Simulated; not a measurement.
BaTe: the change of energy above lowest point with volume scale

Results calculated with an electronic-structure code, not measured. Free energy against uniform scaling of the volume at fixed shape and fractions; periodic cell, basis, potentials, k mesh and filling as listed.

The cell before it is scaled or strained (space group Fm-3m, No. 225):
```
CELL_PARAMETERS angstrom
0.00000 3.41000 3.41000
3.41000 0.00000 3.41000
3.41000 3.41000 0.00000
ATOMIC_POSITIONS crystal
Ba 0.00000 0.00000 0.00000
Te 0.50000 0.50000 0.50000
```

Settings of every row: functional PBE; dispersion D3(BJ); potentials PAW; wave cutoff 435.38 eV; density cutoff 3483.1 eV; k mesh 4x4x4; k shift 0x0x0; occupations fixed; smearing width 0 eV; spin none.

Limits: no spin-orbit coupling, which can matter with elements this heavy.

```
row  volume scale  V (Å³/atom)  energy above lowest point (meV/atom)
  1          0.92        36.48                                     ?
  2        0.9467       37.538                                  66.9
  3        0.9733       38.593                                  38.7
  4             1       39.652                                  18.9
  5        1.0267       40.711                                   6.4
  6        1.0533       41.765                                   0.4
  7          1.08       42.824                                     0
```

Question: what energy above lowest point should row 1 give?

Worked fit of energy above lowest point. Take u = (V_r/V)^(2/3) − 1 with V_r = 40.181 Å³ an atom, which is twice the finite (Eulerian) strain; such expansions in the strain, on which the Birch-Murnaghan equation of state is built, carry the rest volume and the bulk modulus. The shown rows have u = 0.0464, 0.02725, 0.00887, -0.0087, -0.02545, -0.04158. Least squares give energy above lowest point = 11.78 + 710.1 × u + 10280 × u² meV/atom; a straight line predicts inner rows, each left out in turn, worse (root mean square 7.7 against 0.057 meV/atom). The rows lie off it by 0.0, -0.1, 0.0, 0.0, 0.0, 0.0. Its lowest point lies at u = -0.0345, or V = 42.36 Å³ an atom, and the curvature there gives the bulk modulus at fixed shape and fractions, B = (4/9)(1 + u)² E″(u)/V = 32.2 GPa. The withheld row has u = 0.06654, so the fit gives 11.78 + 710.1 × (0.06654) + 10280 × (0.06654)² = 104.5 meV/atom.

The calculation gave 104.8 meV/atom. The fit lies 0.3 meV/atom (0.29 % of the column's range) below it; its largest miss of a shown row is 0.1 meV/atom. This row lies beyond the range of the fit.

Run times: 7 timed runs behind this (inputs of 2 atoms) took 0.62 to 0.74 s of wall time each (median 0.66 s), on one thread of Arm Neoverse V2. The hosts were shared with other jobs. The program was a development build.
